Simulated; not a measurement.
PbIF: quadrupole couplings from first principles

```
Pb I F
1.0
     4.23740    0.00000    0.00000
     0.00000    4.23740    0.00000
     0.00000    0.00000    8.80000
Pb I F
2 2 2
Direct
  0.50000 0.00000 0.16392
  0.00000 0.50000 0.83608
  0.50000 0.00000 0.66297
  0.00000 0.50000 0.33703
  0.00000 0.00000 0.00000
  0.50000 0.50000 0.00000
```

Atoms are numbered in the order listed.

The structure is an experimental refinement, used without relaxation.

Levels of theory: DFT, PBE, all-electron PAW with datasets made for the crystal, scalar-relativistic; DFT, PBE, PAW with the program's default frozen-core files, scalar-relativistic.

For the crystal-made all-electron datasets (AE datasets): a Γ-centred 5×5×3 k mesh, Fermi–Dirac smearing of 0.02 eV, cutoff 240 eV (chosen by the program for this cell), no spin polarisation. PAW takes a cutoff of 420 eV at this cell. The runs share mesh, smearing and spin set-up.

Spin–orbit coupling is left out, which moves gradients at and beside heavy atoms by some per cent and at worst by a factor of two.

Vzz is the principal value of largest size of the traceless field-gradient tensor, in 10²¹ V/m², and η = (Vxx − Vyy)/Vzz with |Vzz| ≥ |Vyy| ≥ |Vxx|.

Problem. Give the field gradient at each independent site.

Solution. 
```tsv
site	site symmetry	Vzz (η), AE datasets	Vzz (η), PAW
Pb1	4mm	12.07 (η = 0.00)	11.75 (η = 0.00)
I3	4mm	-10.91 (η = 0.00)	-10.91 (η = 0.00)
F5	-4m2	-0.34 (η = 0.00)	-0.34 (η = 0.00)
```

Problem. Taking Q(I-127) = -0.696 b, what quadrupole coupling constant follows at I3 from AE datasets?

Solution. Cq = eQVzz/h = 24.180 MHz × -0.696 × (-10.91) = 184 MHz.

Timing: of two timed runs behind this (inputs of 6 atoms), the shorter took 42 s of wall time and the longer 58 s, on 2 threads (processor not recorded). The program was a development build.
